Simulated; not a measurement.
## TlGeCl3: what symmetry allows forces and stress to be

```xyz
5
Lattice="3.7113 -3.5506 -0.0596 3.7113 3.5506 -0.0596 -0.1823 0.0000 5.2206" Properties=species:S:1:pos:R:3 pbc="T T T"
Tl    7.3810    0.0000    5.3873
Ge    3.3591    0.0000    2.7786
Cl    1.7671    1.5623    2.6400
Cl    3.5559    0.0000    4.8641
Cl    1.7671   -1.5623    2.6400
```

These are results of an electronic-structure code, DFT PBE, scalar-relativistic, plane waves, PAW, not measurements.

Plane waves to 420 eV, a k mesh through Γ of 6×6×6 on the computed 5-atom cell and Gaussian smearing (0.02 eV); no spin polarisation.

This distorted cell has space group Cm, with 2 operations.

Without a calculation: in which directions can each atom feel a force?

A force must be left unchanged by every operation that keeps its atom in place, so it lies in the space that those operations leave fixed. Atoms that the group maps onto each other feel forces of one size.
| atom | site symmetry | operations at the site | equivalent to atom | allowed force (Cartesian) |
| --- | --- | --- | --- | --- |
| Tl1 | m | 2 | 1 | in the plane normal to (0.00, 1.00, 0.00) |
| Ge2 | m | 2 | 2 | in the plane normal to (0.00, 1.00, 0.00) |
| Cl3 | 1 | 1 | 3 | any direction |
| Cl4 | m | 2 | 4 | in the plane normal to (0.00, 1.00, 0.00) |
| Cl5 | 1 | 1 | 3 | any direction |

That leaves 9 independent force components of 15, tied by 2 conditions that the forces sum to zero, so 7 remain. A relaxation in this cell that keeps the symmetry moves the atoms in these directions alone.

And the stress tensor?

It must be invariant under the point group, which leaves 4 independent components: yz, xy vanish.

Do the computed values obey this?

Yes. Forces (eV/Å):
```
Tl1 -0.042  0.000  0.019
Ge2  1.689  0.000 -3.126
Cl3 -0.929  1.289 -0.122
Cl4  0.212  0.000  3.352
Cl5 -0.929 -1.289 -0.122
```

Stress (GPa, compression positive, xx yy zz yz xz xy): 6.48 7.61 9.46 0.00 1.00 0.00. The program imposes the same operations on density, forces and stress, so this confirms the analysis and is no independent test of the calculation.

Spin–orbit coupling is left out, which can shift energies with elements as heavy as these.

The PBE single point behind this (5 atoms in its input) took 19 s (wall time) on one thread (processor not recorded). The program was a development build.
